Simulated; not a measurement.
# CeSb (Fm-3m): a series of runs

Runs on CeSb. Level: PBE. Tasks: single point.

Everything below comes from runs of the program. Logs are shortened: lines on timing, memory, paths and dates and some standing lists are left out, and cuts for length are marked.

### Step 1. Starting point

It takes space group Fm-3m (No. 225, cubic). The conventional cell has a = 6.399 Å, b = 6.399 Å, c = 6.399 Å, α = 90.00°, β = 90.00°, γ = 90.00°. Ce (site symmetry m-3m) has 6 Sb at 3.20 Å as nearest neighbours. Sb (site symmetry m-3m) has 6 Ce at 3.20 Å as nearest neighbours.

### Step 2. Single point, PBE, collinear spin, ferromagnetic start

The input, input.yaml:

```yaml
crystal:
  lattice:
    - [0.0, 3.1995, 3.1995]
    - [3.1995, 0.0, 3.1995]
    - [3.1995, 3.1995, 0.0]
  atoms:
    - { symbol: Ce, position: [0.0, 0.0, 0.0], spin: 1.0 }
    - { symbol: Sb, position: [0.5, 0.5, 0.5] }
hamiltonian:
  xc: pbe
  pseudopotentials: { kind: paw }
magnetization:
  spin_polarized: true
kpoints:
  mp_grid: { grid: [7, 7, 7] }
scf:
  occupations: { method: gaussian, width: 0.022 }
output:
  forces: true
  stress: true
  eigenvalues: true
```

Potentials or basis: built-in PAW.

The run is started by

```
$ dft run input.yaml --threads 2 --pin off --max-ram 5632MiB --backend cpu --events-out ev --progress --plain --runs-dir out
```

The log of the run:

```text
Warning: RAYON_NUM_THREADS=2 ignored (pool sized by the plan → 2); use --threads N
band count auto-derived: 24 (N_el = 27.0; filled up to band 14; 18 by the electrons, moments and atoms)
Engine: dft, aarch64-unknown-linux-gnu
Pseudopotentials: kind: paw
Pseudopotential: Ce, paw, valence charge 12, recommended cutoff 420 eV (normal), Ce.paw
Pseudopotential: Sb, paw, valence charge 15, recommended cutoff 420 eV (normal), Sb.paw
Functional definition: PBE
  parameter kappa = 0.804
  parameter beta = 0.06672455060314922
  exchange = pbe_x(kappa = kappa, mu = beta*pi^2/3)
  correlation = pbe_c(beta = beta)
Crystal: 2 atoms, lattice volume = 65.505 Å³
Basis set: ecut = 420 eV, 1243 PW (Γ), exchange–correlation on 64×64×64 points (8 copies of the dense FFT grid, shifted against one another)
Bands: 24, of which v1, the nominal top of the filled ones, is band 14 counted from 1 (13 counted from 0)
Symmetry: 48 space group operations
Space group: Fm-3m (ITA 225), of the structure as read, at distance tolerance 4.0e-5 Å
Magnetic group: BNS 225.116 (UNI 1618), of the structure as read, at distance tolerance 4.0e-5 Å
k-points: 20 of 343
Non-local potential: Ce, projectors of the file, l = 0: 3, l = 1: 2, l = 2: 2, l = 3: 3
Non-local potential: Sb, projectors of the file, l = 0: 2, l = 1: 2, l = 2: 2, l = 3: 2
PAW form: soft (Blöchl's): semilocal exchange-correlation on the pseudo side does not see the compensation charge
PAW one-centre angular grid: Ce, 590 points (default); XC on 64 Gauss nodes
PAW one-centre angular grid: Sb, 590 points (default); XC on 64 Gauss nodes
Initial density: superposition of atomic densities (chi_scale 0.1, normalization cell, long waves kept (reshape's long-wave potential 0.00 eV rms))
Starting moments: Σ|m| = 1 μB on 1 of 2 sites
Initial wavefunctions: pseudopotential atomic-orbital guess
Functional: x = pbe(κ = 0.804, μ = 0.2195149727645171), c = pbe(β = 0.06672455060314922)
SCF iter   1: F=—  HF=-13062.882935 eV  |F-HF|=—  |Δ(HF+E_count)|=         —  Δρ=6.69e-2 (↑5.36e-2 ↓6.69e-2)  dr2=3.49e0  dr2_m=2.68e-1  M=0.556 μB ∫|m|=0.578 μB  β_m=0.30  ethr=3.10e-3  ⟨swp⟩=6.0  Hψ=4511  notcnv=0  defer=1
Mixer restart at iter 1: flushing history
preconditioner: auto → Kerker (q_TF=auto, 2.354 Å⁻¹)  [metal: Δε(μ)=0.004 eV  Ē_g=4.757 eV  σ=0.022 eV  W_gap=0.09  n_scr=14 (ndim 8)  ℏωp=13.8 eV  f_vac=0.001  D(μ)=8.02/eV (n_scr^D=112)]
spin=Collinear: Kerker preconditioning applied to the charge; magnetization (m = ρ↑ − ρ↓) channel mixes plain (no charge-response kernel on spin).
SCF iter   2: F=—  HF=-13062.424672 eV  |F-HF|=—  |Δ(HF+E_count)|=   4.58e-1  Δρ=4.92e-2 (↑3.23e-2 ↓4.92e-2)  dr2=1.48e0  dr2_m=1.30e-1  M=0.643 μB ∫|m|=0.668 μB  β_m=0.54  ethr=3.10e-3  ⟨swp⟩=3.1  Hψ=2173  notcnv=0  defer=86
SCF iter   3: F=—  HF=-13062.036364 eV  |F-HF|=—  |Δ(HF+E_count)|=   3.88e-1  Δρ=9.16e-3 (↑7.54e-3 ↓9.16e-3)  dr2=2.66e-2  dr2_m=1.97e-2  M=0.720 μB ∫|m|=0.775 μB  β_m=0.77  ethr=3.10e-3  ⟨swp⟩=3.9  Hψ=2418  notcnv=0  defer=93
SCF iter   4: F=—  HF=-13062.146029 eV  |F-HF|=—  |Δ(HF+E_count)|=   1.10e-1  Δρ=6.71e-3 (↑6.71e-3 ↓2.47e-3)  dr2=1.80e-2  dr2_m=1.13e-2  M=0.772 μB ∫|m|=0.833 μB  β_m=0.89  ethr=9.85e-5  ⟨swp⟩=3.8  Hψ=2406  notcnv=0  defer=123
SCF iter   5: F=—  HF=-13062.190850 eV  |F-HF|=—  |Δ(HF+E_count)|=   4.48e-2  Δρ=4.70e-3 (↑4.70e-3 ↓2.35e-3)  dr2=6.63e-3  dr2_m=7.01e-3  M=0.856 μB ∫|m|=0.915 μB  β_m=0.94  ethr=6.65e-5  ⟨swp⟩=3.0  Hψ=2094  notcnv=0  defer=126
SCF iter   6: F=—  HF=-13062.201286 eV  |F-HF|=—  |Δ(HF+E_count)|=   1.04e-2  Δρ=3.49e-3 (↑3.49e-3 ↓1.51e-3)  dr2=2.78e-3  dr2_m=3.43e-3  M=0.921 μB ∫|m|=0.991 μB  β_m=0.90  ethr=2.45e-5  ⟨swp⟩=4.5  Hψ=2465  notcnv=0  defer=120
SCF iter   7: F=—  HF=-13062.204679 eV  |F-HF|=—  |Δ(HF+E_count)|=   3.39e-3  Δρ=1.56e-3 (↑1.56e-3 ↓7.32e-4)  dr2=5.89e-4  dr2_m=7.57e-4  M=0.898 μB ∫|m|=0.967 μB  β_m=0.95  ethr=1.03e-5  ⟨swp⟩=3.0  Hψ=2099  notcnv=0  defer=118
SCF iter   8: F=—  HF=-13062.205568 eV  |F-HF|=—  |Δ(HF+E_count)|=   8.89e-4  Δρ=2.67e-4 (↑2.67e-4 ↓2.18e-4)  dr2=1.39e-5  dr2_m=2.76e-5  M=0.884 μB ∫|m|=0.951 μB  β_m=0.97  ethr=2.18e-6  ⟨swp⟩=3.0  Hψ=1957  notcnv=0  defer=118
SCF iter   9: F=—  HF=-13062.206279 eV  |F-HF|=—  |Δ(HF+E_count)|=   7.10e-4  Δρ=1.63e-4 (↑1.63e-4 ↓5.88e-5)  dr2=2.92e-5  dr2_m=3.11e-6  M=0.881 μB ∫|m|=0.946 μB  β_m=0.91  ethr=5.17e-8  ⟨swp⟩=2.3  Hψ=1937  notcnv=0  defer=115
SCF iter  10: F=—  HF=-13062.206302 eV  |F-HF|=—  |Δ(HF+E_count)|=   2.31e-5  Δρ=7.12e-5 (↑7.12e-5 ↓3.72e-5)  dr2=1.69e-6  dr2_m=1.62e-6  M=0.879 μB ∫|m|=0.944 μB  β_m=0.90  ethr=5.17e-8  ⟨swp⟩=2.0  Hψ=1777  notcnv=0  defer=115
SCF iter  11: F=—  HF=-13062.406766 eV  |F-HF|=—  |Δ(HF+E_count)|=         —  Δρ=1.12e-2 (↑1.12e-2 ↓3.90e-4)  dr2=1.50e-2  dr2_m=1.93e-2  M=0.903 μB ∫|m|=0.972 μB  β_m=1.00  ethr=6.26e-9  ⟨swp⟩=2.0  Hψ=1509  notcnv=0  defer=115
Mixer restart at iter 11: flushing history
SCF iter  12: F=—  HF=-13062.160257 eV  |F-HF|=—  |Δ(HF+E_count)|=   2.47e-1  Δρ=1.01e-3 (↑1.01e-3 ↓4.10e-4)  dr2=2.25e-4  dr2_m=1.80e-4  M=0.897 μB ∫|m|=0.974 μB  β_m=0.90  ethr=1.85e-4  ⟨swp⟩=3.0  Hψ=1722  notcnv=0  defer=115
SCF iter  13: F=—  HF=-13062.160875 eV  |F-HF|=—  |Δ(HF+E_count)|=   6.18e-4  Δρ=3.62e-4 (↑3.62e-4 ↓1.41e-4)  dr2=6.54e-5  dr2_m=2.46e-5  M=0.893 μB ∫|m|=0.972 μB  β_m=0.95  ethr=8.32e-7  ⟨swp⟩=2.0  Hψ=1833  notcnv=0  defer=117
SCF iter  14: F=—  HF=-13062.160981 eV  |F-HF|=—  |Δ(HF+E_count)|=         —  Δρ=7.06e-5 (↑7.06e-5 ↓4.48e-5)  dr2=3.65e-6  dr2_m=4.20e-7  M=0.891 μB ∫|m|=0.971 μB  ethr=2.42e-7  ⟨swp⟩=2.0  Hψ=1787  notcnv=0  defer=117
Mixer restart at iter 14: flushing history
SCF iter  15: F=—  HF=-13062.206303 eV  |F-HF|=—  |Δ(HF+E_count)|=         —  Δρ=9.53e-6 (↑9.53e-6 ↓6.89e-6)  dr2=7.70e-8  dr2_m=2.02e-8  M=0.878 μB ∫|m|=0.942 μB  β_m=0.95  ethr=6.26e-9  ⟨swp⟩=4.1  Hψ=2959  notcnv=0  defer=105
SCF iter  16: F=—  HF=-13062.206304 eV  |F-HF|=—  |Δ(HF+E_count)|=   4.44e-7  Δρ=7.46e-6 (↑7.46e-6 ↓3.01e-6)  dr2=2.46e-8  dr2_m=1.10e-8  M=0.878 μB ∫|m|=0.942 μB  β_m=0.98  ethr=2.85e-10  ⟨swp⟩=2.4  Hψ=1580  notcnv=0  defer=105
SCF iter  17: F=—  HF=-13062.206304 eV  |F-HF|=—  |Δ(HF+E_count)|=   8.19e-8  Δρ=2.50e-6 (↑2.50e-6 ↓8.09e-7)  dr2=1.65e-9  dr2_m=1.16e-9  M=0.878 μB ∫|m|=0.942 μB  β_m=0.99  ethr=9.12e-11  ⟨swp⟩=2.0  Hψ=1506  notcnv=0  defer=105
iter 18 did not close the SCF: its close was put off for a magnetic moment that had not settled (scf_convergence_deferred on its scf_iter line)
SCF iter  18: F=-13062.206304 eV  HF=-13062.206304 eV  |F-HF|=4.26e-8  |Δ(HF+E_count)|=   1.30e-8  Δρ=8.50e-6 (↑8.50e-6 ↓1.11e-6)  dr2=4.73e-8  dr2_m=1.26e-8  M=0.878 μB ∫|m|=0.942 μB  β_m=0.99  ethr=6.12e-12  ⟨swp⟩=6.8  Hψ=4178  notcnv=0
SCF iter  19: F=-13062.206304 eV  HF=-13062.206304 eV  |F-HF|=2.36e-11  |Δ(HF+E_count)|=   3.71e-9  Δρ=2.48e-7 (↑2.27e-7 ↓2.48e-7)  dr2=1.72e-10  dr2_m=1.19e-11  M=0.878 μB ∫|m|=0.942 μB  ethr=6.12e-12  ⟨swp⟩=1.3  Hψ=2660  notcnv=0
SCF 1 converged in 19 iterations: F = -13062.206304 eV  dr2 = 1.72e-10
SCF converged after 19 iterations
Magnetization: 0.8777 μB (13.9389 up, 13.0611 down)
Absolute magnetization: 0.9424 μB (∫|ρ↑−ρ↓|, with the PAW one-centre terms)
Spin contamination: 0.0105 ħ² per cell (⟨S²⟩ above its minimum at these occupations)
Per-site moments (μB) at R_I (Å): [(0.8374440625135117, 1.3197937499999999), (-0.028937513379577187, 1.3197937499999999)]
Free energy (F): -13062.206304 eV
Harris-Foulkes:  -13062.206304 eV  (|F-HF|=2.36e-11)
Internal energy: -13062.205166 eV  (E = F + TS)
E sigma→0 (E₀):  -13062.205735 eV
Entropy (-TS):   -0.001137 eV (-0.569 meV/atom)
Fermi energy:    10.677224 eV
--- Per-component energies (eV) ---
  E_band       = -195.520578
  E_kinetic    = 575.412205
  E_local      = -2110.152720  (includes V_loc(G=0)·N_el)
  E_nonlocal   = 325.166631
  E_hartree    = 909.710126
  E_xc         = -360.587621
  E_vxc        = -342.672472  (∫ρ·V_xc dr)
  E_paw        = -10056.812426  (= ΣΔE_a)
  E_vpaw       = -462.693942  (= ΣTr[D̂ρ^β])
  E_aug_tail   = -0.000001  (compensation charges beyond the density's cutoff)
  E_ewald      = -2344.941360
  E_smearing   = -0.001137  (= −TS)
  E_closure    = -0.000000  (closes the sum)
  Σ components = -13062.206304   (vs F -13062.206304, Δ=0.00e0)
--- Forces (eV/Å), atoms counted from 1 ---
  atom   1  Ce    -0.00000000    -0.00000000     0.00000000
  atom   2  Sb     0.00000000    -0.00000000     0.00000000
  max |Σ_I F_I| component: 5.26e-29 eV/Å
--- Stress (GPa, compression-positive) ---
        0.060609       0.000000       0.000000
       -0.000000       0.060609       0.000000
        0.000000      -0.000000       0.060609
  P = ⅓ Tr σ = 0.0606 GPa (0.606 kbar)
--- Band table (eV; the first three rows and the last of 40) ---
  k-point 0 ↑: bands = ["-24.1876", "-17.3973", "-17.3973", "-17.3666", "-17.3666", "-17.3666", "-6.8887", "-6.8887", "-6.8887", "1.2322", "10.0091", "10.0091", "10.0091", "10.5191", "11.2236", "11.2236", "11.2236", "11.5204", "11.5204", "11.5204", "12.2476", "12.2476", "12.3313", "12.3313"]
  k-point 1 ↑: bands = ["-24.1846", "-17.3978", "-17.3978", "-17.3665", "-17.3663", "-17.3663", "-6.9486", "-6.8892", "-6.8892", "1.4518", "9.3736", "9.7111", "9.7111", "10.5092", "11.0989", "11.1367", "11.1367", "11.2251", "11.2641", "11.2641", "11.9527", "11.9527", "12.4652", "13.8615"]
  k-point 2 ↑: bands = ["-24.1779", "-17.3990", "-17.3990", "-17.3663", "-17.3655", "-17.3655", "-7.0776", "-6.8902", "-6.8902", "1.9973", "8.0425", "9.0949", "9.0949", "10.5376", "10.9127", "10.9677", "10.9677", "11.1004", "11.1004", "11.2283", "12.6395", "12.6395", "12.8164", "15.7612"]
  k-point 19 ↓: bands = ["-23.7734", "-17.4039", "-17.3978", "-17.3712", "-17.3702", "-17.3685", "-6.7531", "-6.7519", "-6.6537", "2.1978", "8.3007", "8.8263", "9.0102", "11.1985", "11.2971", "11.3861", "11.4048", "11.4430", "11.5550", "11.9860", "12.8557", "13.6262", "14.4954", "14.6273"]
```

Run time: 5.6 s. Hardware: 2 threads of Arm Neoverse V1, shared host; peak memory 0.4 GiB.

Results:

| Quantity | Value |
| --- | --- |
| Free energy | -13062.2063 eV |
| Pressure | 0.1 GPa |
| Band gap on the k mesh | none (metal or under the smearing width) |
| Net moment | 0.88 μB per cell |
| Absolute moment | 0.94 μB per cell |
| Site moments | Ce +0.84; Sb -0.03 μB |

Levels at points of the mesh, in eV from the Fermi level:
Spin up:
| k point | band 11 | band 12 | band 13 | band 14 | band 15 | band 16 | band 17 | band 18 |
| --- | --- | --- | --- | --- | --- | --- | --- | --- |
| (0.00, 0.00, 0.00) | -0.67 | -0.67 | -0.67 | -0.16 | 0.55 | 0.55 | 0.55 | 0.84 |
Spin down:
| k point | band 10 | band 11 | band 12 | band 13 | band 14 | band 15 | band 16 | band 17 |
| --- | --- | --- | --- | --- | --- | --- | --- | --- |
| (0.00, 0.00, 0.00) | -9.44 | -0.41 | -0.41 | -0.41 | 0.84 | 0.84 | 0.84 | 1.02 |

Caveat: the magnetic or orbital state may not be the lowest; spin-orbit coupling is left out, which moves the levels of the heavy elements; without U or exact exchange the f levels are misplaced, which can close gaps and shift moments and volumes. The state reached can hang on the start; a lower one may exist.

(Continued in part 2 of 2.)
